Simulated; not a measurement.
The system is Nb.

```xyz
1
Lattice="0.0000 2.1150 2.1150 2.1150 0.0000 2.1150 2.1150 2.1150 0.0000" Properties=species:S:1:pos:R:3 pbc="T T T"
Nb    0.0000    0.0000    0.0000
```

This isn't the form of Nb at room conditions, which is bcc.

* Program: an electronic-structure code
* Task: relaxation of cell and atoms
* Functional: RPBE
* Dispersion: D3(BJ)
* Potentials or basis: built-in PAW
* Cutoff: 420 eV (not typed: the program's choice for these potentials)
* k mesh: 11 × 11 × 11
* Occupations: fermi-dirac, width 0.05 eV
* Spin: no spin polarisation

At the start: volume 18.92 Å³/atom.

Problem. Where does the relaxation end?

Solution. It ends after 6 steps and the volume is 14.91 Å³/atom (-21.2 %); space group Fm-3m (No. 225, to 0.05 Å).

Step by step:
```
step  energy change (eV)  largest force (eV/Å)  volume (Å³)
   1              0.0000                0.0000        18.92
   2             -0.5303                0.0000        16.29
   3             -0.6101                0.0000        14.45
   4             -0.6222                0.0000        14.94
   5             -0.6223                0.0000        14.91
   6             -0.6215                0.0000        14.91
```

Final structure:
```
Nb
1.0
     0.00000    1.95362    1.95362
     1.95362    0.00000    1.95362
     1.95362    1.95362    0.00000
Nb
1
Direct
  0.00000 0.00000 0.00000
```

Caveat: the volume moved by over 15 %; the plane-wave basis is chosen anew once the cell has moved, so the energies of steps on either side of that aren't comparable; the volume moved by -21 % from the deposited cell, more than functionals usually miss; pairwise dispersion overbinds metals, which lowers pressure and volume; the PAW data sets come from PBE, with cores solved anew for the run's functional, which leaves a small shift of forces and pressure.

Run time: a run of the RPBE+D3(BJ) cell relaxation behind this needed 3.3 s of wall time on 2 threads of Arm Neoverse V1, with a peak memory of 0.27 GiB. Launch command: `dft run input.yaml --threads 2 --pin off --max-ram 5632MiB --backend cpu --events-out ev --progress --plain --runs-dir out`. The host was shared, and the program was a development build.
